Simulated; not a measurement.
## TaRu: energy along a strain

TaRu, Pm-3m, a = 3.140 Å. The structure is a COD entry; whether it is the stable form wasn't checked. The program: PBEsol, PAW, 420 eV, Γ-centred 20×20×20 mesh on 2 atoms, Gaussian smearing 0.15 eV; no spin polarisation. Cell vectors (Å): 3.140 0.000 0.000; 0.000 3.140 0.000; 0.000 0.000 3.140. The cell is strained by x per cent times the pattern (0 1 0 0 0 0) in the order xx yy zz yz xz xy (engineering shears), with fractional coordinates held. y is the free energy over the start, V0 = 15.477 Å³/atom. Points with a strain past 8.5 % were computed too (3) and aren't used here.

| x (%) | y (meV/atom) |
| --- | --- |
| -7.50 | 82.14 |
| -5.00 | 29.50 |
| -2.50 | 5.35 |
| 0.00 | 0.00 |
| 2.50 | 3.39 |
| 5.00 | 15.94 |
| 7.50 | ? |

**Question.** Fit y = c2 x² + c3 x³ to the other rows, get the stiffness along the pattern, and predict the missing energy.

**Answer.** Least squares on the rows shown. y = 0.93782 x² − 0.067346 x³. The clamped-ion stiffness p·C·p = 2 × 9.378 eV × 160.2 / 15.477 Å³ = 194 GPa, which is C22 in these axes (C11 of the cubic crystal). The pressures of the same runs give B = −dP/dε = 273 GPa; in a cubic crystal a longitudinal stiffness under B means a negative shear constant, so this lattice is unstable. With a term in x⁴ added, the coefficient of x² becomes 0.7677, 18 % less, which shows how far this figure hangs on the form. At x = 7.50 the fit asked for gives 24.34 meV/atom. The run gave 40.97 meV/atom, so the fit is 16.63 meV/atom too low, 20 % of the span of the series, against an rms of 1.54 meV/atom on the fitted rows. The row lies outside the fitted range. With a term in x⁴ added, a fit to the same known rows predicts 37.30 meV/atom, so most of the miss is curvature that the known rows already hold.

Spin–orbit coupling is left out, which can shift energies with elements as heavy as these.

Every strained cell lies above the cubic one, yet this doesn't contradict the shear instability. A uniaxial strain mixes a volume change with a tetragonal distortion, and the stiff volume response hides the negative curvature of the tetragonal part. The quartic term strengthens the case: it lowers the initial stiffness and so widens the gap to the bulk modulus. Compression costs more than equal extension throughout, as expected when short contacts raise the overlap repulsion and the d-band kinetic energy.

The soft shear agrees with the known behaviour of near-equiatomic TaRu, which is cubic only at high temperature and transforms to lower-symmetry martensite on cooling. The usual explanation is a band Jahn–Teller mechanism, in which a tetragonal distortion splits d states near the Fermi level and lowers the band energy; that is probably at work here, though total energies alone can't establish it. The cubic phase can still exist when hot, stabilised by vibrational entropy. A volume-conserving tetragonal path would be needed to find the depth and axial ratio of any lower minimum.

Cost: 9 of the runs behind this (PBEsol single point; inputs of 2 atoms) took 6.8 to 17 s of wall time each (median 12 s), on one thread of Intel Xeon Platinum 8488C (Sapphire Rapids). Launch command: `dft run input.yaml --threads 1 --pin off --max-ram 2560MiB --backend cpu --events-out ev --progress --plain --runs-dir out`. The hosts were shared with other jobs. The program was a development build.
